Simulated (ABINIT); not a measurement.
A run of ABINIT 10.8.3 (patched build) is set up as follows.

run.abi

```
ndtset 2

pp_dirpath "./"
pseudos "Hg.GGA_PBE-JTH.xml, Se.GGA_PBE-JTH.xml"

acell 3*1.0
rprim
     0.0000000000     5.4723214461     5.4723214461
     5.4723214461     0.0000000000     5.4723214461
     5.4723214461     5.4723214461     0.0000000000
ntypat 2
znucl 80 34
natom 2
typat 1 2
chkprim 0
chksymtnons 0
tolsym 1.0e-6
xred
            0.0            0.0            0.0
            1/2            1/2            1/2

ecut 19.0
pawecutdg 38.0
pawxcdev 0
ecutsm 0.5

ngkpt 6 6 6
nshiftk 4
shiftk
     0.5000000000     0.5000000000     0.5000000000
     0.5000000000     0.0000000000     0.0000000000
     0.0000000000     0.5000000000     0.0000000000
     0.0000000000     0.0000000000     0.5000000000

ixc 11

nband 17
occopt 3
tsmear 0.1 eV

nstep 80

prteig 0
prtebands 0
prtwf 0
prtden 0
prtpot 0

kptopt1 1
tolvrs1 1.0e-11
prtwf1 1
tolwfr1 1.0e-14
nbdbuf1 4
nline1 6

rfphon2 1
rfatpol2 1 2
rfdir2 1 1 1
getwfk2 1
kptopt2 2
nqpt2 1
qpt2 0.0 0.0 0.0
tolvrs2 1.0e-8
```

File mrgddb.in:

```
merged_DDB
HgSe
2
runo_DS1_DDB
runo_DS2_DDB
```

anaddb.abi

```
ddb_filepath "merged_DDB"
output_file "anaddb.abo"
outdata_prefix "ana"
asr 1
chneut 0
dipdip 0
dieflag 0
enunit 0
eivec 1
nph1l 1
qph1l 0.0 0.0 0.0 1.0
```

Potentials or basis: JTH PAW PBE v2.0.

Launch:

```bash
$ abinit run.abi > log 2>&1
$ mrgddb < mrgddb.in > mrgddb.log 2>&1
$ anaddb anaddb.abi > anaddb.log 2>&1
```

Question: Estimate the highest phonon frequency at Γ, LO-TO splitting left out.

Answer: 86 cm⁻¹.

Question: Estimate the pressure.

Answer: 0.3 GPa.

Phonon frequencies in cm⁻¹ (negative: imaginary):
```csv
q point,frequencies
"(0.000, 0.000, 0.000)",0 0 0 86 86 86
```

The run has no spin-orbit coupling, so splittings on Hg are missing.

Timing: the PBE phonon run behind this took 4.7 min on one thread of Intel Xeon Platinum 8488C (Sapphire Rapids). The host was shared, so the time is rough.
